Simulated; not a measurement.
A point defect in AlGaP₂

Computed with DFT PBE, scalar-relativistic, plane waves, PAW. (420 eV cutoff, 2×2×2 k-mesh, shifted by half a step, Gaussian smearing of 0.01 eV, collinear spin in charge +1, +3 alone)

Host crystal, relaxed:

```
Al Ga P
1.0
     3.89608    0.00000    0.00000
     0.00000    3.89608    0.00000
     0.00000    0.00000    5.50200
Al Ga P
1 1 2
Direct
  0.50000 0.50000 0.50000
  0.00000 0.00000 0.00000
  0.00000 0.50000 0.25116
  0.50000 0.00000 0.74884
```

Supercell of 32 atoms, rows in host cell vectors: -2 0 1; 2 0 1; 0 2 -1. Atoms relax at the host's cell from a start displaced at random by 0.06 Å near the defect, so other minima may exist. The cell is small, so energies carry finite-size errors of tenths of an eV. The host's Kohn–Sham gap is 1.63 eV. Atoms are taken from and returned to the elements' standard states. Charged cells are corrected for image charges with the computed static dielectric tensor (mean 11.6) and aligned with the host's potential at far atoms (alignment terms reach 0.09 eV). No band-filling term is added, and the Fermi level counts from the host's valence band top.

The defect is an interstitial at (0.000, 0.500, 0.750) of the host cell.

| charge | E_f at the valence band top (eV) | over the neutral state (eV) | moment (μB) | largest move (Å) | atoms near the site |
| --- | --- | --- | --- | --- | --- |
| +3 | 4.79 | 0.12 | 0.50 | 1.95 | 2 P at 1.72 Å, 1 Al at 1.97 Å |
| +2 | 3.85 | -0.81 | 0.00 | 1.97 | 2 P at 1.76 Å, 1 Al at 1.91 Å |
| +1 | 3.82 | -0.85 | 1.00 | 1.97 | 2 P at 1.78 Å, 1 Al at 1.88 Å |
| 0 | 4.67 | 0.00 | 0.00 | 1.32 | 1 P at 1.87 Å, 1 P at 1.89 Å, 1 Al at 1.93 Å, 1 Al at 2.17 Å |

Among the charges computed the stable one is +1 at the valence band top, changing to 0 at 0.85 eV. In charge +3 the extra carrier would gain by moving to a band edge of the host, so it isn't bound in the gap. In charge +3 the cell has partly filled bands: a level of the defect may be part filled, the carrier may sit in the host's bands, or levels may cross between the k points, so transitions that involve it are doubtful. Other sites of the defect weren't tried. Fractional moments come from partly filled bands of the small cell.

**Question.** Which element is it? Judge by the nearest distance in charge 0 and covalent radii.
A. Os
B. Ru
C. C
D. Ir
E. Ti

**Answer.** C. The nearest neighbour is P at 1.87 Å, and the summed covalent radii with P are 1.83 Å for C, 2.48 Å for Ir, 2.51 Å for Os, 2.53 Å for Ru, 2.67 Å for Ti, so C fits best. Bonds can miss such sums by a tenth of an ångström or more.

Timing: 9 of the runs behind this took 1.9 s to 11 min of wall time each (median 28 s), on 1 to 4 threads of Arm Neoverse V2 or Intel Xeon Platinum 8259CL (Skylake/Cascade Lake), where recorded. For example: PBE single point (32 atoms), 7.1 s on 4 threads; PBE relaxation (4 runs, 33 atoms), 1.9 to 11 min each on 4 threads. Launch command of the longest: `dft run input.yaml --threads 4 --pin off --max-ram 10240MiB --backend cpu --events-out ev --progress --plain --runs-dir out`. Each time covers all that its run computed. Some machines were shared, so the times are rough. The program was a development build.
